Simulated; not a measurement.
Rb2CaH4: kick along a soft mode, then relaxed

These are results of an electronic-structure code, DFT PBEsol, scalar-relativistic, plane waves, PAW, not measurements. Cutoff 420 eV, Γ-centred 8×8×8 k-points, Gaussian smearing of 0.05 eV. No spin polarisation. Energies are free energies at this smearing, counted from the undisturbed cell; pressure is positive in compression.

Reference structure (relaxed at this level; it needn't be the usual structure):

```yaml
crystal:
  lattice:
    - [-2.21972, 2.21972, 7.29016]
    - [2.21972, -2.21972, 7.29016]
    - [2.21972, 2.21972, -7.29016]
  atoms:
    - { symbol: Rb, position: [0.35239, 0.35239, 0.00000] }
    - { symbol: Rb, position: [0.64761, 0.64761, 0.00000] }
    - { symbol: Ca, position: [0.00000, 0.00000, 0.00000] }
    - { symbol: H, position: [0.15656, 0.15656, 0.00000] }
    - { symbol: H, position: [0.84344, 0.84344, 0.00000] }
    - { symbol: H, position: [0.50000, 0.00000, 0.50000] }
    - { symbol: H, position: [0.00000, 0.50000, 0.50000] }
```

The atoms are moved along a zone-centre mode of 58 cm⁻¹ (Å):

```
atom ux uy uz
 Rb1  -0.106  -0.106  0.000
 Rb2   0.106   0.106  0.000
 Ca3   0.000   0.000  0.000
  H4   0.002   0.002  0.000
  H5  -0.002  -0.002  0.000
  H6   0.000   0.000  0.000
  H7   0.000   0.000  0.000
```

Cell and atoms are then relaxed.

Problem. Does the relaxation return to the undisturbed structure?

Solution. Yes (up to a choice of domain or origin): same space group and volume, and an energy 0.0 meV/atom from it. The final space group reads I4/mmm (tolerance 0.01 Å) and the volume changes by -0.06 %.

Final structure:

```yaml
crystal:
  lattice:
    - [-2.21898, 2.21938, 7.28932]
    - [2.21938, -2.21898, 7.28932]
    - [2.21900, 2.21900, -7.28920]
  atoms:
    - { symbol: Rb, position: [0.35236, 0.35236, 0.99998] }
    - { symbol: Rb, position: [0.64764, 0.64764, 0.00002] }
    - { symbol: Ca, position: [0.00000, 0.00000, 0.00000] }
    - { symbol: H, position: [0.15643, 0.15643, 0.99974] }
    - { symbol: H, position: [0.84357, 0.84357, 0.00026] }
    - { symbol: H, position: [0.50000, 0.00000, 0.50000] }
    - { symbol: H, position: [0.00000, 0.50000, 0.50000] }
```

The relaxation, step by step (energy from the first step; small jumps at an unchanged geometry come where the plane waves are selected anew for the new cell):

```tsv
step	ΔE (meV/atom)	largest force component (eV/Å)	pressure (GPa)
1	0.0	0.117	0.06
2	-2.2	0.047	-0.04
3	-3.3	0.020	-0.02
4	-3.5	0.009	0.01
5	-3.5	0.001	0.00
6	-3.5	0.001	0.00
```

Cost: 1 run of about 2.1 core-minutes, on Arm Neoverse V2 (shared hosts).